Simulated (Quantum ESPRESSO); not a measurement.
# TiSe (P6_3/mmc) in Quantum ESPRESSO: further runs, part 2 of 2

Quantum ESPRESSO 7.5. Earlier steps stand in the parts before.

### Step 4. Single point, LDA, 16.38 Å³/atom

File pw.in:

```
&CONTROL
  calculation = 'scf'
  prefix = 'pwscf'
  outdir = './tmp'
  pseudo_dir = './pseudo'
  tprnfor = .true.
  tstress = .true.
  disk_io = 'nowf'
/
&SYSTEM
  ibrav = 0
  nat = 4
  ntyp = 2
  ecutwfc = 45
  ecutrho = 360
  nbnd = 26
  occupations = 'smearing'
  smearing = 'fd'
  degauss = 0.00367493
/
&ELECTRONS
  conv_thr = 8d-10
  electron_maxstep = 120
  mixing_beta = 0.5
/
ATOMIC_SPECIES
Se    78.9710 se_lda_v1.uspp.F.UPF
Ti    47.8670 ti_lda_v1.4.uspp.F.UPF
CELL_PARAMETERS angstrom
   3.5108995090    0.0000000000    0.0000000000
  -1.7554497545    3.0405281650    0.0000000000
   0.0000000000    0.0000000000    6.1359356409
ATOMIC_POSITIONS crystal
Se     0.6666666667    0.3333333333    0.7500000000
Se     0.3333333333    0.6666666667    0.2500000000
Ti     0.0000000000    0.0000000000    0.5000000000
Ti     0.0000000000    0.0000000000    0.0000000000
K_POINTS automatic
9 9 5 0 0 0
```

The run is started by

```sh
OMP_NUM_THREADS=1 mpirun -n 2 pw.x -nk 2 -in pw.in > pw.out
```

Results (log left out):

- Free energy: -4424.6636 eV
- Pressure: 1.3 GPa
- Band gap on the k mesh: none (metal or under the smearing width)

### Step 5. Single point, LDA, 16.72 Å³/atom

Changes to pw.in since step 4:

```diff
@@ -29,5 +29,5 @@
 CELL_PARAMETERS angstrom
-   3.5108995090    0.0000000000    0.0000000000
-  -1.7554497545    3.0405281650    0.0000000000
-   0.0000000000    0.0000000000    6.1359356409
+   3.5351133742    0.0000000000    0.0000000000
+  -1.7675566871    3.0614979874    0.0000000000
+   0.0000000000    0.0000000000    6.1782537757
 ATOMIC_POSITIONS crystal
```

The run is started by

```sh
OMP_NUM_THREADS=1 mpirun -n 2 pw.x -nk 2 -in pw.in > pw.out
```

Results (log left out):

* Free energy: -4424.6630 eV
* Pressure: -1.4 GPa
* Band gap on the k mesh: none (metal or under the smearing width)

### Step 6. Single point, LDA, 17.06 Å³/atom

Changes to pw.in since step 5:

```diff
@@ -29,5 +29,5 @@
 CELL_PARAMETERS angstrom
-   3.5351133742    0.0000000000    0.0000000000
-  -1.7675566871    3.0614979874    0.0000000000
-   0.0000000000    0.0000000000    6.1782537757
+   3.5590000000    0.0000000000    0.0000000000
+  -1.7795000000    3.0821844121    0.0000000000
+   0.0000000000    0.0000000000    6.2200000000
 ATOMIC_POSITIONS crystal
```

Potentials or basis: GBRV 1.5 LDA.

The run is started by

```sh
OMP_NUM_THREADS=1 mpirun -n 2 pw.x -nk 2 -in pw.in > pw.out
```

The run converged. Its results:

```yaml
Free_energy: -4424.6403 eV
Pressure: -3.9 GPa
Band_gap_on_the_k_mesh: none (metal or under the smearing width)
```

### Step 7. Single point, LDA, 17.40 Å³/atom

Changes to pw.in since step 6:

```diff
@@ -29,5 +29,5 @@
 CELL_PARAMETERS angstrom
-   3.5590000000    0.0000000000    0.0000000000
-  -1.7795000000    3.0821844121    0.0000000000
-   0.0000000000    0.0000000000    6.2200000000
+   3.5825702233    0.0000000000    0.0000000000
+  -1.7912851117    3.1025968243    0.0000000000
+   0.0000000000    0.0000000000    6.2611932535
 ATOMIC_POSITIONS crystal
```

The run is started by

```sh
OMP_NUM_THREADS=1 mpirun -n 2 pw.x -nk 2 -in pw.in > pw.out
```

Results (log left out):

- Free energy: -4424.5980 eV
- Pressure: -6.1 GPa
- Band gap on the k mesh: none (metal or under the smearing width)

### Step 8. Single point, LDA, 17.74 Å³/atom

Changes to pw.in since step 7:

```diff
@@ -29,5 +29,5 @@
 CELL_PARAMETERS angstrom
-   3.5825702233    0.0000000000    0.0000000000
-  -1.7912851117    3.1025968243    0.0000000000
-   0.0000000000    0.0000000000    6.2611932535
+   3.6058343182    0.0000000000    0.0000000000
+  -1.8029171591    3.1227441214    0.0000000000
+   0.0000000000    0.0000000000    6.3018514918
 ATOMIC_POSITIONS crystal
```

The run is started by

```sh
OMP_NUM_THREADS=1 mpirun -n 2 pw.x -nk 2 -in pw.in > pw.out
```

Hardware: 2 MPI ranks of Arm Neoverse V2, shared host.

It converged, with:

```
Free energy            : -4424.5382 eV
Pressure               : -8.0 GPa
Band gap on the k mesh : none (metal or under the smearing width)
```

### Step 9. Single point, LDA, 18.08 Å³/atom

Changes to pw.in since step 8:

```diff
@@ -29,5 +29,5 @@
 CELL_PARAMETERS angstrom
-   3.6058343182    0.0000000000    0.0000000000
-  -1.8029171591    3.1227441214    0.0000000000
-   0.0000000000    0.0000000000    6.3018514918
+   3.6288020350    0.0000000000    0.0000000000
+  -1.8144010175    3.1426347476    0.0000000000
+   0.0000000000    0.0000000000    6.3419917555
 ATOMIC_POSITIONS crystal
```

Potentials or basis: GBRV 1.5 LDA.

The run is started by

```sh
OMP_NUM_THREADS=1 mpirun -n 2 pw.x -nk 2 -in pw.in > pw.out
```

Hardware: 2 MPI ranks of Arm Neoverse V2, shared host.

The run converged. Its results:

```yaml
Free_energy: -4424.4627 eV
Pressure: -9.7 GPa
Band_gap_on_the_k_mesh: none (metal or under the smearing width)
```

### Step 10. Equation of state, LDA

Potentials or basis: GBRV 1.5 LDA.

No new run: the results of the series are fitted here.

What came out:

* Equilibrium volume: 16.53 Å³/atom
* Bulk modulus at fixed shape and positions: 133 GPa
* Pressure derivative of the bulk modulus: 4.5

Energy against volume, from the lowest point:
| volume (Å³/atom) | energy (meV/atom) |
| --- | --- |
| 16.034 | 5.98 |
| 16.375 | 0.00 |
| 16.716 | 0.15 |
| 17.058 | 5.82 |
| 17.399 | 16.39 |
| 17.740 | 31.35 |
| 18.081 | 50.23 |

Caveat: the cell was scaled at fixed shape and fractional positions, which overstates the stiffness of a crystal with free parameters, most of all of layers and chains.

### Step 11. The reference run

An earlier run on the cell as given: functional PBEsol; potentials or basis GBRV 1.5 PBEsol; cutoff 612 eV; density cutoff 4898 eV; k mesh 9 × 9 × 5; occupations fermi-dirac, width 0.05 eV; no spin polarisation.

* Pressure: -0.7 GPa
* Band gap on the k mesh: none (metal or under the smearing width)

### Step 12. The runs side by side

| task | level | potentials or basis | form of the LDA correlation | gap on the mesh (eV) | pressure (GPa) |
| --- | --- | --- | --- | --- | --- |
| band structure | PBEsol | GBRV 1.5 PBEsol | - | none | -0.7 |
| equation of state | LDA | GBRV 1.5 LDA | PZ81 | - | - |
| single point | PBEsol | GBRV 1.5 PBEsol | - | none | -0.7 |

Alike in all rows: no spin polarisation; cell as given; k mesh 9 × 9 × 5; cutoff (eV) 612; smearing fermi-dirac 0.05 eV.

Caveats: the cell was scaled at fixed shape and fractional positions, which overstates the stiffness of a crystal with free parameters, most of all of layers and chains (some runs).

Total energies depend on the potentials used, so only differences within one code and one set of settings carry meaning.
